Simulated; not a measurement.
# RuTe2: the cost of one run

Computed with an electronic-structure code (DFT LDA+U (U_eff = 2 eV on Ru d), plane waves, PAW, unless a step's input says otherwise).

**1. The starting structure**

The structure is orthorhombic, space group Pnnm (No. 58). The conventional cell has a = 5.292 Å, b = 6.404 Å, c = 4.012 Å, α = 90.00°, β = 90.00°, γ = 90.00°. Around Te (site symmetry m) lie 3 Ru at 2.62 to 2.64 Å and 1 Te at 2.86 Å. Around Ru (site symmetry 2/m) lie 6 Te at 2.62 to 2.64 Å.

As a file:

```xyz
6
Lattice="5.2915 0.0000 0.0000 0.0000 6.4043 0.0000 0.0000 0.0000 4.0118" Properties=species:S:1:pos:R:3 pbc="T T T"
Te    1.1541    2.3542    0.0000
Te    4.1374    4.0501    0.0000
Te    3.7998    0.8479    2.0059
Te    1.4917    5.5564    2.0059
Ru    0.0000    0.0000    0.0000
Ru    2.6458    3.2022    2.0059
```

Magnetic order typed: ferromagnetic.

An earlier series on this cell reached its lowest free state from «random orbitals: drawn by pairs, first filling», perhaps among other starts (it ended without moments).

**2. Random orbitals: single harmonics, second filling**

input.yaml reads:

```yaml
crystal:
  lattice:
    - [5.29150005, 0.0, 0.0]
    - [0.0, 6.40430006, 0.0]
    - [0.0, 0.0, 4.01180004]
  atoms:
    - { symbol: Te, position: [0.2181, 0.3676, 0.0] }
    - { symbol: Te, position: [0.7819, 0.6324, 0.0] }
    - { symbol: Te, position: [0.7181, 0.1324, 0.5] }
    - { symbol: Te, position: [0.2819, 0.8676, 0.5] }
    - { symbol: Ru, position: [0.0, 0.0, 0.0], spin: 0.3 }
    - { symbol: Ru, position: [0.5, 0.5, 0.5], spin: 2.0 }
basis:
  ecutwfc: 420
  ecutrho_ratio: 4
kpoints:
  mp_grid: { grid: [4, 3, 5] }
hamiltonian:
  xc: lda
  hubbard:
    sites:
      - { site: 4, l: d, u_eff: 2.0, starting_ns: [{ spin: up, occupation_matrix: s4up }, { spin: down, occupation_matrix: s4down }] }
      - { site: 5, l: d, u_eff: 2.0, starting_ns: [{ spin: up, occupation_matrix: s5up }, { spin: down, occupation_matrix: s5down }] }
    occupation_matrices:
      s4up:
        matrix:
          - [0.02, 0.0, 0.0, 0.0, 0.0]
          - [0.0, 0.97, 0.0, 0.0, 0.0]
          - [0.0, 0.0, 0.02, 0.0, 0.0]
          - [0.0, 0.0, 0.0, 0.02, 0.0]
          - [0.0, 0.0, 0.0, 0.0, 0.97]
      s4down:
        matrix:
          - [0.97, 0.0, 0.0, 0.0, 0.0]
          - [0.0, 0.02, 0.0, 0.0, 0.0]
          - [0.0, 0.0, 0.02, 0.0, 0.0]
          - [0.0, 0.0, 0.0, 0.97, 0.0]
          - [0.0, 0.0, 0.0, 0.0, 0.02]
      s5up:
        matrix:
          - [0.02, 0.0, 0.0, 0.0, 0.0]
          - [0.0, 0.97, 0.0, 0.0, 0.0]
          - [0.0, 0.0, 0.97, 0.0, 0.0]
          - [0.0, 0.0, 0.0, 0.97, 0.0]
          - [0.0, 0.0, 0.0, 0.0, 0.02]
      s5down:
        matrix:
          - [0.02, 0.0, 0.0, 0.0, 0.0]
          - [0.0, 0.02, 0.0, 0.0, 0.0]
          - [0.0, 0.0, 0.97, 0.0, 0.0]
          - [0.0, 0.0, 0.0, 0.02, 0.0]
          - [0.0, 0.0, 0.0, 0.0, 0.02]
    ns_hold: { iters: 12 }
scf:
  occupations: { method: gaussian, width: 0.05 }
  lower_state_search: "off"
  max_iter: 150
output:
  forces: true
  stress: true
  eigenvalues: true
  populations: true
  hubbard: { sites: [{ site: 4, l: d }, { site: 5, l: d }] }
magnetization:
  spin_polarized: true
```

The typed matrices put 0.97 on the chosen orbitals and 0.02 on the others, and are held for 12 cycles.

Launch:

```console
dft run input.yaml --threads 4 --pin off --max-ram 6144MiB --backend cpu --events-out ev --progress --plain --runs-dir out
```

What time and memory should one allow on 4 threads of Arm Neoverse V2, shared host?

About 17 s, with a peak of 0.7 GiB.
